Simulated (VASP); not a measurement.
A run of VASP 6.6.1 is set up as follows.

INCAR

```
ALGO = Fast
EDIFF = 1E-7
EDIFFG = -0.002
ENCUT = 350
GGA = PS
IBRION = 2
ISIF = 3
ISMEAR = 0
IVDW = 12
LASPH = True
LCHARG = False
LREAL = False
LWAVE = False
NELM = 80
NSW = 80
PREC = Accurate
SIGMA = 0.1
```

File KPOINTS:

```
k-points
0
Gamma
  12 12 8
```

The input POSCAR:

```
Te2Pd
1.0
    4.0365000000      0.0000000000      0.0000000000
   -2.0182500000      3.4957115400      0.0000000000
    0.0000000000      0.0000000000      5.1262000000
Te Pd
2 1
Direct
    0.3333333300      0.6666666700      0.2500000000
    0.6666666700      0.3333333300      0.7500000000
    0.0000000000      0.0000000000      0.0000000000
```

Potentials or basis: VASP PAW PBE potentials, release 64 (Te, Pd).

Launch:

```console
$ cat potpaw_PBE.64/Te/POTCAR potpaw_PBE.64/Pd/POTCAR > POTCAR
$ mpirun -np 1 vasp_std > vasp.out
```

Task: Predict the relaxed cell.

Result: a = 3.991 Å, b = 3.991 Å, c = 4.938 Å, α = 90.00°, β = 90.00°, γ = 120.00°.

Task: What does it give for the relaxed volume?

Result: 22.71 Å³/atom.

Task: Predict the space group after relaxing (to 0.05 Å).

Result: P-3m1 (No. 164).

Task: Predict the dispersion energy per atom.

Result: -0.535 eV.

Step by step:
| step | energy change (eV) | largest force (eV/Å) | pressure (GPa) | volume (Å³) |
| --- | --- | --- | --- | --- |
| 1 | 0.0000 | 0.7408 | -1.25 | 72.33 |
| 2 | -0.0594 | 0.6420 | -0.10 | 70.38 |
| 3 | -0.0998 | 0.3389 | 3.33 | 66.53 |
| 4 | -0.1166 | 0.0466 | 1.41 | 67.04 |
| 5 | -0.1167 | 0.0766 | 1.27 | 67.08 |
| 6 | -0.1206 | 0.0515 | 0.54 | 67.63 |
| 7 | -0.1217 | 0.0316 | -0.13 | 68.16 |
| 8 | -0.1217 | 0.0327 | -0.11 | 68.14 |
| 9 | -0.1218 | 0.0180 | -0.04 | 68.13 |
| 10 | -0.1219 | 0.0029 | 0.04 | 68.11 |
| 11 | -0.1219 | 0.0032 | 0.00 | 68.13 |
| 12 | -0.1219 | 0.0028 | -0.06 | 68.17 |
| 13 | -0.1219 | 0.0066 | 0.00 | 68.14 |
| 14 | -0.1219 | 0.0067 | -0.01 | 68.13 |
| 15 | -0.1219 | 0.0072 | 0.00 | 68.13 |
| 16 | -0.1219 | 0.0066 | -0.01 | 68.13 |
| 17 | -0.1219 | 0.0072 | 0.01 | 68.13 |
| 18 | -0.1219 | 0.0044 | -0.01 | 68.13 |
| 19 | -0.1219 | 0.0022 | -0.02 | 68.13 |
| 20 | -0.1219 | 0.0013 | -0.01 | 68.12 |

Caveat: the PAW data sets were made with another functional, which shifts forces and pressure a little; pairwise dispersion overbinds metals, which lowers pressure and volume. Spin-orbit coupling is left out, which matters for the levels of Te.

Timing: the PBEsol+D3(BJ) cell relaxation behind this (3 atoms in its input) needed 8.1 min of wall time on one MPI rank of Intel Xeon Platinum 8488C (Sapphire Rapids). The host was shared with other jobs.
